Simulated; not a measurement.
## Zn₇Se₄S₄: nudged elastic band, vacancy jump

All numbers below come from DFT PBE, scalar-relativistic, plane waves, PAW. The runs took a 420 eV cutoff, a Γ-centred 4×4×4 mesh and Gaussian smearing (0.05 eV). No spin polarisation.

7 inner image(s), climbing default, force tolerance 0.05 eV/Å, at most 60 iterations, fixed cell. The cell carries a charge of -2 e on a uniform background, with no finite-size correction, so the barrier is rough in so small a cell.

Time: 36 min on 4 threads of Arm Neoverse V1, with other jobs on the host, peak memory 5.8 GiB.

Command:
```bash
dft run input.yaml --threads 4 --pin off --max-ram 9216MiB --backend cpu --events-out ev --progress --plain --runs-dir out
```

Input:
```yaml
crystal:
  lattice:
    - [0.0, 7.9005678394, 0.0]
    - [-7.9005678394, 0.0, 0.0]
    - [3.9502839197, -3.9502839197, 5.5866697388]
  atoms:
    - { symbol: Zn, position: [0.391872314, 0.641872314, 0.7837446279] }
    - { symbol: Zn, position: [0.8662901721, 0.1162901721, 0.7325803442] }
    - { symbol: Zn, position: [0.3795039995, 0.1295039995, 0.759007999] }
    - { symbol: Zn, position: [0.3840800922, 0.1074680133, 0.2379746033] }
    - { symbol: Zn, position: [0.8538945111, 0.1074680133, 0.2379746033] }
    - { symbol: Zn, position: [0.3840800922, 0.63050659, 0.2379746033] }
    - { symbol: Zn, position: [0.8538945111, 0.63050659, 0.2379746033] }
    - { symbol: Se, position: [0.2473455895, 0.7449966716, 0.494691179] }
    - { symbol: Se, position: [0.7583177063, 0.7396618309, 0.5166354125] }
    - { symbol: Se, position: [0.2473455895, 0.2496945074, 0.494691179] }
    - { symbol: Se, position: [0.7583177063, 0.2769735816, 0.5166354125] }
    - { symbol: S, position: [0.2490572206, 0.2493387107, -0.0013225785] }
    - { symbol: S, position: [0.7496202009, 0.2493387107, -0.0013225785] }
    - { symbol: S, position: [0.2451267225, 0.7474233586, -0.0051532829] }
    - { symbol: S, position: [0.7497199946, 0.7474233586, -0.0051532829] }
total_charge: -2
basis:
  ecutwfc: 420
kpoints:
  mp_grid: { grid: [4, 4, 4] }
hamiltonian:
  xc: pbe
scf:
  occupations: { method: gaussian, width: 0.05 }
output:
  forces: true
neb:
  images: 7
  f_tol: 0.05
  max_iterations: 60
  order_check: false
  final_atoms:
    - { symbol: Zn, position: [0.392532167, 0.6461056356, 0.7620253897] }
    - { symbol: Zn, position: [0.8694932227, 0.1159197541, 0.7620253897] }
    - { symbol: Zn, position: [0.392532167, 0.1159197541, 0.7620253897] }
    - { symbol: Zn, position: [0.3704960819, 0.1204960819, 0.2409921638] }
    - { symbol: Zn, position: [0.8581274704, 0.1081274704, 0.2162549409] }
    - { symbol: Zn, position: [0.3837099941, 0.6337099941, 0.2674199882] }
    - { symbol: Zn, position: [0.8694932227, 0.6461056356, -0.2379746103] }
    - { symbol: Se, position: [0.2230263598, 0.7416822658, 0.4833645316] }
    - { symbol: Se, position: [0.7603381719, 0.7416822658, 0.4833645316] }
    - { symbol: Se, position: [0.2503053953, 0.2526544017, 0.5053088034] }
    - { symbol: Se, position: [0.755003408, 0.2526544017, 0.5053088034] }
    - { symbol: S, position: [0.2506613007, 0.250942692, 0.0013226015] }
    - { symbol: S, position: [0.7525766578, 0.2548733998, 0.0051533155] }
    - { symbol: S, position: [0.2506613007, 0.7503799095, 0.0013226015] }
    - { symbol: S, position: [0.7525766578, 0.7502799157, 0.0051533155] }
```

Output (its end):
```
...
iter 1 solved again at ethr=1.48e-5 eV; its pass at ethr=3.10e-3 eV (dr2=2.57e-2 eV) is discarded
SCF iter   1: F=—  HF=-48715.712954 eV  |F-HF|=—  |Δ(HF+E_count)|=         —  Δρ=3.28e-3  dr2=2.57e-2  ethr=1.48e-5  ⟨swp⟩=2.0  Hψ=14227  notcnv=0
SCF iter   2: F=—  HF=-48715.705594 eV  |F-HF|=—  |Δ(HF+E_count)|=   7.36e-3  Δρ=1.56e-3  dr2=5.47e-3  ethr=1.48e-5  ⟨swp⟩=2.1  Hψ=5059  notcnv=0
SCF iter   3: F=—  HF=-48715.704332 eV  |F-HF|=—  |Δ(HF+E_count)|=   1.26e-3  Δρ=3.45e-4  dr2=3.98e-4  ethr=3.15e-6  ⟨swp⟩=2.0  Hψ=7312  notcnv=0
SCF iter   4: F=—  HF=-48715.704348 eV  |F-HF|=—  |Δ(HF+E_count)|=   1.56e-5  Δρ=2.41e-4  dr2=1.69e-4  ethr=2.29e-7  ⟨swp⟩=2.0  Hψ=5904  notcnv=0
SCF iter   5: F=—  HF=-48715.704301 eV  |F-HF|=—  |Δ(HF+E_count)|=   4.66e-5  Δρ=4.07e-5  dr2=1.26e-5  ethr=9.72e-8  ⟨swp⟩=2.0  Hψ=5904  notcnv=0
SCF iter   6: F=—  HF=-48715.704265 eV  |F-HF|=—  |Δ(HF+E_count)|=   3.65e-5  Δρ=1.63e-5  dr2=2.18e-6  ethr=7.24e-9  ⟨swp⟩=2.0  Hψ=6912  notcnv=0
SCF iter   7: F=—  HF=-48715.704265 eV  |F-HF|=—  |Δ(HF+E_count)|=   1.35e-7  Δρ=8.23e-6  dr2=3.78e-7  ethr=1.25e-9  ⟨swp⟩=2.0  Hψ=6912  notcnv=0
SCF iter   8: F=-48715.704265 eV  HF=-48715.704265 eV  |F-HF|=5.37e-8  |Δ(HF+E_count)|=   2.38e-7  Δρ=4.84e-6  dr2=6.64e-8  ethr=5.75e-11  ⟨swp⟩=4.0  Hψ=13320  notcnv=0
SCF 30 converged in 8 iterations: F = -48715.704265 eV  dr2 = 6.64e-8
NEB iter   4: max|band force component| = 5.097e0 eV/Å  barrier→ = 2.6000 eV  barrier← = 2.6000 eV  Δτ_max = 0.1632 Å  (70 SCF iters)
```

The calculation hadn't finished when its time ran out.

Last band, not converged:

| image | s (Å) | ΔE (eV) |
| --- | --- | --- |
| 0 | 0.000 | 0.000 |
| 1 | 0.583 | 0.140 |
| 2 | 1.166 | 0.810 |
| 3 | 1.749 | 1.839 |
| 4 | 2.333 | 2.600 |
| 5 | 2.916 | 1.839 |
| 6 | 3.499 | 0.810 |
| 7 | 4.082 | 0.140 |
| 8 | 4.665 | 0.000 |

Highest image over the start 2.600 eV, over the end 2.600 eV. The order of the saddle wasn't checked, and a path that keeps a symmetry can read too high.

By iteration:

| iteration | largest band force component (eV/Å) | highest image (eV) |
| --- | --- | --- |
| 1 | 73.189 | 28.116 |
| 2 | 19.637 | 7.305 |
| 3 | 11.272 | 4.450 |
| 4 | 5.097 | 2.600 |

Images of the last band (Å, true forces in eV/Å):

```xyz
15
Lattice="0.000 7.901 0.000 -7.901 0.000 0.000 3.950 -3.950 5.587" Properties=species:S:1:pos:R:3:forces:R:3 pbc="T T T" image=0 dE_eV=0.0000
Zn   -1.975    0.000    4.379    0.000    0.000   -0.002
Zn    1.975    3.950    4.093    0.000    0.000   -0.006
Zn    1.975    0.000    4.240    0.000    0.000    0.013
Zn    0.091    2.094    1.329    0.001   -0.002    0.004
Zn    0.091    5.806    1.329    0.001    0.002    0.004
Zn   -4.041    2.094    1.329   -0.001   -0.002    0.004
Zn   -4.041    5.806    1.329   -0.001    0.002    0.004
Se   -3.932    0.000    2.764    0.005    0.000   -0.005
Se   -3.803    3.950    2.886   -0.003    0.000    0.001
Se   -0.019    0.000    2.764   -0.005    0.000   -0.005
Se   -0.147    3.950    2.886    0.003    0.000    0.001
S    -1.975    1.973   -0.007    0.000    0.002   -0.002
S    -1.975    5.928   -0.007    0.000   -0.002   -0.002
S    -5.925    1.957   -0.029    0.000   -0.002   -0.004
S    -5.925    5.944   -0.029    0.000    0.002   -0.004
15
Lattice="0.000 7.901 0.000 -7.901 0.000 0.000 3.950 -3.950 5.587" Properties=species:S:1:pos:R:3:forces:R:3 pbc="T T T" image=1 dE_eV=0.1398
Zn   -2.046   -0.109    4.319    0.091    0.127    0.099
Zn    2.088    3.993    4.084   -0.019    0.023   -0.007
Zn    2.009    0.006    4.229   -0.088   -0.005    0.062
Zn    0.118    2.078    1.393    0.010   -0.031   -0.048
Zn   -0.025    5.740    1.395    0.137    0.065   -0.099
Zn   -3.993    2.185    1.351   -0.034    0.044   -0.063
Zn   -4.212    5.986    1.086    0.288   -0.323    0.322
Se   -3.964    0.030    2.683    0.033    0.078   -0.014
Se   -3.790    4.166    2.741   -0.034   -0.147    0.030
Se   -0.020   -0.045    2.799   -0.081    0.012   -0.072
Se   -0.095    3.902    2.982   -0.106    0.066   -0.075
S    -1.911    2.008    0.015   -0.050   -0.038   -0.015
S    -1.994    5.949   -0.046   -0.048    0.072   -0.016
S    -5.908    1.930    0.020   -0.001   -0.002   -0.029
S    -6.130    5.883   -0.125   -0.097    0.060   -0.076
15
Lattice="0.000 7.901 0.000 -7.901 0.000 0.000 3.950 -3.950 5.587" Properties=species:S:1:pos:R:3:forces:R:3 pbc="T T T" image=2 dE_eV=0.8102
Zn   -2.088   -0.201    4.246    0.265    0.207    0.209
Zn    2.173    3.984    4.086    0.096    0.083   -0.124
Zn    2.043    0.003    4.210   -0.305   -0.057    0.110
Zn    0.106    2.103    1.405    0.016   -0.116   -0.090
Zn   -0.116    5.700    1.468    0.239    0.173   -0.140
Zn   -3.980    2.243    1.387   -0.050    0.241   -0.084
Zn   -4.355    6.345    0.740    1.470   -0.636    1.110
Se   -3.983    0.027    2.610    0.042    0.236    0.035
Se   -3.773    4.248    2.695   -0.229   -0.061   -0.107
Se   -0.028   -0.054    2.803   -0.059   -0.004   -0.095
Se   -0.069    3.869    3.057   -0.129    0.074   -0.080
S    -1.895    2.026    0.017   -0.039   -0.043   -0.012
S    -2.028    5.944   -0.049   -0.017    0.171   -0.105
S    -5.912    1.921    0.044    0.003   -0.058    0.018
S    -6.217    5.791   -0.125   -1.302   -0.209   -0.645
15
Lattice="0.000 7.901 0.000 -7.901 0.000 0.000 3.950 -3.950 5.587" Properties=species:S:1:pos:R:3:forces:R:3 pbc="T T T" image=3 dE_eV=1.8386
Zn   -2.113   -0.231    4.178    0.291    0.190    0.185
Zn    2.224    3.963    4.107    0.149    0.052   -0.126
Zn    2.063    0.024    4.199   -0.331   -0.077    0.055
Zn    0.078    2.115    1.401    0.003   -0.176   -0.098
Zn   -0.183    5.707    1.481    0.204    0.222   -0.114
Zn   -3.972    2.271    1.412   -0.056    0.239   -0.050
Zn   -4.558    6.717    0.390    3.590    1.255    1.186
Se   -4.011   -0.012    2.504    0.044    0.261    0.229
Se   -3.728    4.194    2.772   -0.161   -0.112   -0.012
Se   -0.042   -0.050    2.791    0.000   -0.012   -0.070
Se   -0.055    3.861    3.097   -0.049    0.073   -0.054
S    -1.898    2.037    0.007   -0.009    0.029   -0.031
S    -2.045    5.942   -0.053   -0.077    0.102   -0.093
S    -5.923    1.932    0.047   -0.006   -0.011    0.049
S    -6.204    5.724   -0.068   -3.592   -2.036   -1.057
15
Lattice="0.000 7.901 0.000 -7.901 0.000 0.000 3.950 -3.950 5.587" Properties=species:S:1:pos:R:3:forces:R:3 pbc="T T T" image=4 dE_eV=2.6000
Zn   -2.162   -0.225    4.118    0.231    0.228    0.174
Zn    2.262    3.940    4.147    0.219    0.003   -0.061
Zn    2.096    0.049    4.187   -0.234   -0.047    0.036
Zn    0.049    2.096    1.400   -0.047   -0.234   -0.036
Zn   -0.225    5.739    1.469    0.228    0.231   -0.174
Zn   -3.961    2.262    1.439    0.003    0.219    0.061
Zn   -4.823    7.028    0.000    4.630    4.630    0.000
Se   -4.042   -0.048    2.434    0.031    0.133    0.136
Se   -3.711    4.189    2.793   -0.165   -0.165    0.000
Se   -0.052   -0.052    2.793    0.024    0.024    0.000
Se   -0.048    3.859    3.153    0.133    0.031   -0.136
S    -1.903    2.047    0.000    0.037    0.037    0.000
S    -2.013    5.925   -0.052    0.027   -0.022   -0.085
S    -5.925    1.938    0.052   -0.022    0.028    0.085
S    -6.157    5.694    0.000   -5.097   -5.096    0.000
15
Lattice="0.000 7.901 0.000 -7.901 0.000 0.000 3.950 -3.950 5.587" Properties=species:S:1:pos:R:3:forces:R:3 pbc="T T T" image=5 dE_eV=1.8386
Zn   -2.194   -0.183    4.106    0.222    0.204    0.114
Zn    2.271    3.928    4.175    0.239   -0.056    0.050
Zn    2.115    0.078    4.186   -0.176    0.003    0.098
Zn    0.024    2.063    1.387   -0.077   -0.331   -0.055
Zn   -0.231    5.787    1.409    0.190    0.291   -0.185
Zn   -3.938    2.224    1.480    0.052    0.149    0.126
Zn   -5.134    7.293   -0.390    1.255    3.590   -1.186
Se   -4.040   -0.055    2.489    0.073   -0.049    0.055
Se   -3.706    4.172    2.814   -0.112   -0.161    0.012
Se   -0.050   -0.042    2.796   -0.012    0.000    0.070
Se   -0.012    3.890    3.083    0.261    0.044   -0.229
S    -1.914    2.052   -0.007    0.029   -0.009    0.031
S    -2.019    5.928   -0.047   -0.011   -0.006   -0.049
S    -5.909    1.906    0.053    0.102   -0.077    0.093
S    -6.127    5.647    0.068   -2.036   -3.592    1.057
15
Lattice="0.000 7.901 0.000 -7.901 0.000 0.000 3.950 -3.950 5.587" Properties=species:S:1:pos:R:3:forces:R:3 pbc="T T T" image=6 dE_eV=0.8102
Zn   -2.201   -0.116    4.119    0.173    0.239    0.140
Zn    2.243    3.921    4.200    0.241   -0.050    0.084
Zn    2.103    0.106    4.181   -0.116    0.016    0.090
Zn    0.003    2.043    1.376   -0.057   -0.305   -0.110
Zn   -0.201    5.812    1.341    0.207    0.265   -0.209
Zn   -3.917    2.173    1.500    0.083    0.096    0.124
Zn   -5.506    7.496   -0.740   -0.636    1.470   -1.110
Se   -4.031   -0.069    2.529    0.074   -0.129    0.080
Se   -3.652    4.127    2.891   -0.061   -0.229    0.107
Se   -0.054   -0.028    2.784   -0.004   -0.059    0.095
Se    0.027    3.918    2.976    0.236    0.042   -0.035
S    -1.925    2.055   -0.017   -0.043   -0.039    0.012
S    -2.030    5.939   -0.044   -0.058    0.003   -0.018
S    -5.907    1.922    0.049    0.171   -0.017    0.105
S    -6.060    5.634    0.125   -0.209   -1.302    0.645
15
Lattice="0.000 7.901 0.000 -7.901 0.000 0.000 3.950 -3.950 5.587" Properties=species:S:1:pos:R:3:forces:R:3 pbc="T T T" image=7 dE_eV=0.1398
Zn   -2.161   -0.025    4.191    0.065    0.137    0.099
Zn    2.185    3.908    4.236    0.044   -0.034    0.063
Zn    2.078    0.118    4.194   -0.031    0.010    0.048
Zn    0.006    2.009    1.358   -0.005   -0.088   -0.062
Zn   -0.109    5.854    1.267    0.127    0.091   -0.099
Zn   -3.907    2.088    1.503    0.023   -0.019    0.007
Zn   -5.865    7.639   -1.086   -0.323    0.288   -0.322
Se   -3.998   -0.095    2.604    0.066   -0.106    0.075
Se   -3.735    4.111    2.845   -0.147   -0.034   -0.030
Se   -0.045   -0.020    2.788    0.012   -0.081    0.072
Se    0.030    3.937    2.903    0.078    0.033    0.014
S    -1.943    2.039   -0.015   -0.038   -0.050    0.015
S    -2.021    5.943   -0.020   -0.002   -0.001    0.029
S    -5.902    1.956    0.046    0.072   -0.048    0.016
S    -5.968    5.721    0.125    0.060   -0.097    0.076
15
Lattice="0.000 7.901 0.000 -7.901 0.000 0.000 3.950 -3.950 5.587" Properties=species:S:1:pos:R:3:forces:R:3 pbc="T T T" image=8 dE_eV=0.0000
Zn   -2.094    0.091    4.257    0.002    0.001   -0.004
Zn    2.094    3.859    4.257   -0.002   -0.001   -0.004
Zn    2.094    0.091    4.257   -0.002    0.001   -0.004
Zn    0.000    1.975    1.346    0.000    0.000   -0.013
Zn    0.000    5.925    1.208    0.000    0.000    0.002
Zn   -3.950    1.975    1.494    0.000    0.000    0.006
Zn   -6.045    7.810   -1.329    0.002   -0.001   -0.004
Se   -3.950   -0.147    2.700    0.000    0.003   -0.001
Se   -3.950    4.098    2.700    0.000   -0.003   -0.001
Se    0.000   -0.019    2.823    0.000   -0.005    0.005
Se    0.000    3.969    2.823    0.000    0.005    0.005
S    -1.977    1.975    0.007    0.002    0.000    0.002
S    -1.993    5.925    0.029   -0.002    0.000    0.004
S    -5.923    1.975    0.007   -0.002    0.000    0.002
S    -5.907    5.925    0.029    0.002    0.000    0.004
```